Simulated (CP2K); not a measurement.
# CoO in CP2K: the effect of functional

CoO:

```xyz
2
Lattice="3.1638 0.0000 0.0000 1.5410 2.7631 0.0000 1.5410 0.9050 2.6107" Properties=species:S:1:pos:R:3 pbc="T T T"
Co    6.2394    3.6644    2.6081
O     4.6907    2.7549    1.9607
```

Measurements of this composition are mostly on another form, of space group No. 225.

Alike in all runs:

| Item | Value |
| --- | --- |
| Program | CP2K 2026.2 |
| Task | atomic charges |
| Potentials or basis | POTENTIAL_UZH Co GTH-PBE-q17, O GTH-PBE-q6; TZVP-MOLOPT-PBE-GTH basis |
| Density cutoff | 17007 eV |
| k mesh | 10 × 10 × 10 |
| Occupations | fermi-dirac, width 0.05 eV |
| Spin | collinear spin, ferromagnetic start |
| Starting moments | [2.0, 0.0] μB |

```tsv
functional	pressure (GPa)	moment (μB)	largest force (eV/Å)
PBE	?	?	?
LDA	-11.2	2.91	0.24
PBEsol	-4.9	2.93	0.28
vdW-DF-cx	-3.9	2.88	0.31
HLE16	-16.1	3.00	0.16
RPBE	8.2	2.90	0.34
TASK	9.9	3.00	0.34
```

What does the run with functional PBE give?

Pressure 3.0 GPa; moment 2.90 μB; largest force 0.31 eV/Å.

Caveats: the basis of atomic orbitals isn't converged, which shifts pressures, moduli and gaps; a cell with one magnetic atom can't hold antiferromagnetic order, which such compounds often take; the potentials were made for another functional, which shifts forces and pressure (some runs); the potentials were made for a functional far from this one (some runs).

Cost: 7 timed runs behind this (inputs of 2 atoms) needed 2.8 to 19 min of wall time each (median 6.5 min), on one thread of Arm Neoverse V1. Launch command: `OMP_NUM_THREADS=1 cp2k.psmp -i coo_charges.inp -o coo_charges.out`. The hosts were shared, so the times are rough.
